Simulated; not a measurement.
Crystal: Li3Ni2SbO6.

```
CELL_PARAMETERS angstrom
2.59140 -4.48390 0.00000
2.59140 4.48390 0.00000
-1.73825 0.00000 4.85607
ATOMIC_POSITIONS crystal
Sb 0.00000 0.00000 0.00000
Ni 0.33370 0.66630 0.00000
Ni 0.66630 0.33370 0.00000
O 0.40830 0.08730 0.22830
O 0.91270 0.59170 0.77170
O 0.59170 0.91270 0.77170
O 0.08730 0.40830 0.22830
O 0.23680 0.23680 0.77100
O 0.76320 0.76320 0.22900
Li 0.50000 0.50000 0.50000
Li 0.16400 0.83600 0.50000
Li 0.83600 0.16400 0.50000
```

| Property | Result |
| --- | --- |
| Program | unnamed code |
| Task | single point |
| Functional | PBE |
| Potentials or basis | built-in PAW |
| Cutoff | 420 eV (not typed: the program's choice for these potentials) |
| k mesh | 6 × 6 × 6 |
| Occupations | fermi-dirac, width 0.05 eV |
| Spin | collinear spin, ferromagnetic start |
| Starting moments | [0.0, 1.0, 1.0, 0.0, 0.0, 0.0, 0.0, 0.0, 0.0, 0.0, 0.0, 0.0] μB |

On this cell: pressure 5.7 GPa; largest force 0.839 eV/Å; net moment 4.00 μB per cell; site moments Sb -0.00; Ni +1.54; O +0.13; Li +0.01 μB; band gap on the k mesh 1.38 eV, indirect (least direct gap 1.47 eV).

The same run follows on a disturbed copy (atoms moved at random, drawn with an rms of 0.05 Å):

```
Sb Ni O Li
1.0
     2.59140   -4.48390    0.00000
     2.59140    4.48390    0.00000
    -1.73825    0.00000    4.85607
Sb Ni O Li
1 2 6 3
Direct
  0.99774 0.00873 0.99354
  0.33761 0.66338 0.00624
  0.66431 0.32893 0.99476
  0.41299 0.08072 0.23797
  0.91241 0.58568 0.76611
  0.60505 0.92049 0.76922
  0.08023 0.40162 0.22728
  0.24656 0.24166 0.76315
  0.76674 0.75966 0.23298
  0.49535 0.49445 0.50865
  0.17407 0.84317 0.49952
  0.83881 0.16409 0.50259
```

Q: What does the disturbed cell give?

A: The energy moves by +8.4 meV/atom; pressure 4.1 GPa; largest force 2.841 eV/Å; net moment 4.00 μB per cell; site moments Sb -0.00; Ni +1.53, +1.54; O +0.14, +0.12, +0.13; Li +0.01 μB; band gap on the k mesh 1.44 eV, indirect (least direct gap 1.51 eV).

Forces in eV/Å, atoms in the order of the input:
```
Sb  -0.575 -2.628  0.913
Ni   0.351  0.510 -0.120
Ni   0.199  0.182  0.462
O   -0.384  0.650 -0.565
O    0.796  0.353  0.167
O   -0.445  0.579 -0.790
O    0.063  0.086  0.548
O    0.008  0.095 -0.156
O   -0.005  0.153 -0.049
Li   0.059 -0.149 -0.116
Li  -0.094 -0.226 -0.121
Li   0.028  0.395 -0.173
```

Stress tensor (GPa, compression positive):
```
 4.98 -0.51 -0.74
-0.51  3.71 -0.12
-0.74 -0.12  3.60
```

Caveats: spin-orbit coupling is left out, which moves the levels of the heavy elements.

A k mesh can miss the band edges.

Of two timed runs behind this (PBE single point; inputs of 12 atoms), the shorter needed 21 s of wall time and the longer 92 s, on 4 threads of Arm Neoverse V2. Launch command: `dft run input.yaml --threads 4 --pin off --max-ram 11264MiB --backend cpu --events-out ev --progress --plain --runs-dir out`. The hosts were shared, so the times are rough. The program was a development build.
